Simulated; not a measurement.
A 2-atom cell of BN (Fmm2) from a materials database at its r2SCAN+rVV10 geometry, in a PAW code. The base run uses PBEsol on a modest mesh; each further run changes one setting, sensibly or not. Doubtful ones may also carry a cap on iterations. All numbers are computed, and spin polarisation is off unless an edit sets a moment.

Base input:
```yaml
crystal:
  lattice:
    - [0.0, 3.2928569245, 2.1632761898]
    - [1.2509583898, 0.0, 2.1632761898]
    - [1.2509583898, 3.2928569245, 0.0]
  atoms:
    - { symbol: B, position: [0.0001138439, 0.0001138439, 0.9998861561] }
    - { symbol: "N", position: [0.6665861461, 0.6665861461, 0.3334138539] }
kpoints:
  mp_grid: { grid: [8, 8, 8] }
hamiltonian:
  xc: pbesol
scf:
  occupations: { method: fixed }
  n_extra_bands: 4
output:
  forces: true
  stress: true
  eigenvalues: true
```

Base results:
```
Basis set: ecut = 420 eV, 337 PW (Γ)
Symmetry: 4 space group operations
Space group: Fmm2 (ITA 42)
k-points: 95 of 512 (time reversal used)
SCF converged after 6 iterations
Free energy (F): -533.772221 eV
Fermi energy:    5.028647 eV
--- Forces (eV/Å), atoms counted from 1 ---
  atom   1  B       0.00000      0.00000      0.00393
  atom   2  N       0.00000      0.00000    -0.00393
--- Stress (GPa, compression-positive) ---
        1.776478       0.000000       0.000000
        0.000000       1.381415       0.000000
        0.000000       0.000000       1.841772
  P = ⅓ Tr σ = 1.6666 GPa (16.666 kbar)
```
The gap over this mesh is 3.369 eV.

Command: `dft run input.yaml --threads 4 --pin off --max-ram 4608MiB --backend cpu --events-out ev --progress --plain --runs-dir out`. Wall time 0.97 s on 4 threads of Arm Neoverse N1, on a shared host; peak host memory 0.27 GiB.

Q: These lines are set or replaced. What follows?
```yaml
hamiltonian:
  dispersion: d3bj
```

A: The free energy moves by -102 meV an atom, the mean stress by -1.85 GPa and the gap on the mesh by 0.000 eV (to 3.369). A pairwise correction adds to energy, forces and stress after the SCF and leaves the bands alone.
```
SCF converged after 6 iterations
Free energy (F): -533.976444 eV
Fermi energy:    5.028647 eV
--- Forces (eV/Å), atoms counted from 1 ---
  atom   1  B       0.00000      0.00000      0.00406
  atom   2  N       0.00000      0.00000    -0.00406
--- Stress (GPa, compression-positive) ---
       -0.062035       0.000000       0.000000
        0.000000      -0.496308       0.000000
        0.000000       0.000000       0.006159
  P = ⅓ Tr σ = -0.1841 GPa (-1.841 kbar)
```

Q: What happens with this change?
```yaml
scf:
  eigensolver: { kind: dense }
```

A: It converges in 6 iterations, as the base does. This key steers the way to the solution, not the solution: the results stay as they were.

Q: What happens with this change?
```yaml
scf:
  n_extra_bands: 24
```

A: Energy, stress and gap stay within 1 meV an atom, 0.1 GPa and 0.005 eV of the base. Empty bands don't enter the energy of an insulator with fixed occupations.

Q: Predict the outcome of this edit.
```yaml
basis:
  ecutwfc: 200
```

A: 109 plane waves in place of 337. The free energy moves by +2239 meV an atom, the mean stress by +11.40 GPa and the gap on the mesh by -0.273 eV (to 3.097). The basis is too small: these are errors of the cutoff.
```
Warning: basis.ecutwfc = 200 eV is below the records' recommended 420 eV, and the density's cutoff is lower with it unless basis.ecutrho_ratio is high enough to keep the records' density cutoff: compare with a run at a higher cutoff
Basis set: ecut = 200 eV, 109 PW (Γ)
SCF converged after 7 iterations
Free energy (F): -529.294754 eV
Fermi energy:    5.433149 eV
--- Forces (eV/Å), atoms counted from 1 ---
  atom   1  B       0.00000      0.00000      0.00397
  atom   2  N       0.00000      0.00000    -0.00397
--- Stress (GPa, compression-positive) ---
       19.056880       0.000000       0.000000
        0.000000       1.919713       0.000000
        0.000000       0.000000      18.216334
  P = ⅓ Tr σ = 13.0643 GPa (130.643 kbar)
```

Q: These lines are set or replaced. What follows?
```yaml
basis:
  xc_grid: 3
```

A: Energy, stress and gap stay within 1 meV an atom, 0.1 GPa and 0.005 eV of the base. The result hardly depends on this setting here.

Q: The input is altered as follows. How does the run end?
```yaml
scf:
  mixing: { ndim: 1 }
  max_iter: 59
```

A: It converges in 12 iterations against the base's 6. This key steers the way to the solution, not the solution: the results stay as they were.
